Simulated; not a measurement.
Runs of the program on BaO. It takes space group P6_3/mmc (No. 194, hexagonal). The conventional cell has a = 3.819 Å, b = 3.819 Å, c = 6.654 Å, α = 90.00°, β = 90.00°, γ = 120.00°. Ba (site symmetry -6m2) has 6 O at 2.76 Å as nearest neighbours. O (site symmetry -3m) has 6 Ba at 2.76 Å as nearest neighbours. The cell comes from a database or a generator and needn't be the stable form of this composition.

| screening (1/Å) | gap on the mesh (eV) | pressure (GPa) |
| --- | --- | --- |
| 0.1 | (c) | -2.0 |
| 0.15 | 3.96 | -2.0 |
| 0.6 | 3.06 | -1.6 |
| 0.4 | (b) | -1.8 |
| 0.3 | (a) | -1.9 |
| 0.2 | 3.81 | -2.0 |

Alike in all rows: task single point; level HSE06 form with a typed share of exact exchange; potentials or basis built-in PAW; no spin polarisation; cell as given; k mesh 4 × 4 × 2; cutoff (eV) 420; smearing fermi-dirac 0.05 eV; the mesh is coarse, so values aren't converged.

**Question.** Fill in the values left out.

**Answer.** (a) 3.55; (b) 3.35; (c) 4.14.

Caveats: all runs use coarse meshes; spin-orbit coupling is left out, which moves the levels of the heavy elements; the PAW data sets come from PBE, with cores solved anew for the run's functional, which leaves a small shift of forces and pressure; the thresholds are loose for stress.

A k mesh can miss the band edges, and the runs leave out spin-orbit coupling on Ba.

Run times: 6 timed runs behind this (inputs of 4 atoms) needed 13 to 14 s of wall time each (median 13 s), on 2 threads of Arm Neoverse V1. Launch command: `dft run input.yaml --threads 2 --pin off --max-ram 5632MiB --backend cpu --events-out ev --progress --plain --runs-dir out`. The hosts were shared, and the program was a development build.
